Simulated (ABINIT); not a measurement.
Runs of ABINIT 10.8.3 (patched build) on TiSi. Symmetry: Amm2, No. 38, orthorhombic system. Conventional cell: a = 3.799 Å, b = 3.613 Å, c = 4.279 Å, α = 90.00°, β = 90.00°, γ = 90.00°. Around Ti (site symmetry mm2) lie 8 Si at 2.62 to 2.90 Å and 4 Ti at 2.80 Å. Si (site symmetry mm2) has 8 Ti at 2.62 to 2.90 Å and 4 Si at 2.80 Å as nearest neighbours. The cell comes from a database or a generator and needn't be the stable form of this composition.

```csv
task,level,potentials or basis,cell,k mesh,cutoff (eV),cell freedom (optcell),optimiser (ionmov),cutoff smearing ecutsm (Ha),force stop (Ha/bohr),bands in the sums,gap on the mesh (eV),pressure (GPa),relaxed volume (Å³/atom),largest force (eV/Å)
single point,PBEsol,PseudoDojo NC SR PBEsol v0.4 stringent,as given,5 × 8 × 8,1034,-,-,-,-,-,none,-4.5,-,0.04
relaxation of cell and atoms,PBEsol,PseudoDojo NC SR PBEsol v0.4 stringent,relaxed,5 × 8 × 8,1143,2,2,0.5,2e-05,-,none,0.0,14.17,-
optical spectrum,PBEsol,PseudoDojo NC SR PBEsol v0.4 stringent,as given,8 × 12 × 12,1034,-,-,-,-,20,none,(a),-,0.04
relaxation of cell and atoms,LDA,PseudoDojo NC SR LDA v0.4.1 standard,relaxed,5 × 8 × 8,1143,2,2,0.5,2e-05,-,none,0.0,13.79,-
```

Alike in all rows: no spin polarisation; smearing fermi-dirac 0.05 eV.

**Question.** Estimate the missing entries.

**Answer.** (a) -4.6.

Caveats: the intraband (Drude) term is left out (some runs); spectra need much finer meshes, so this one isn't converged (some runs).

A k mesh can miss the band edges.

A gap of «none» marks a metal or a gap under the smearing width.

Not every run made on this cell is shown here.

Time and hardware: 4 timed runs behind this (inputs of 2 atoms) took 30 s to 16 min of wall time each, on 1 to 4 threads or MPI ranks of various Arm Neoverse and Intel Xeon processors. Among them: PBEsol single point, 30 s on one thread; LDA cell relaxation, 7 min on 4 MPI ranks; PBEsol cell relaxation, 16 min on one thread. Launch command of the longest: `abinit run.abi > log 2>&1`. Each time covers all that its run computed. The hosts were shared, so the times are rough.
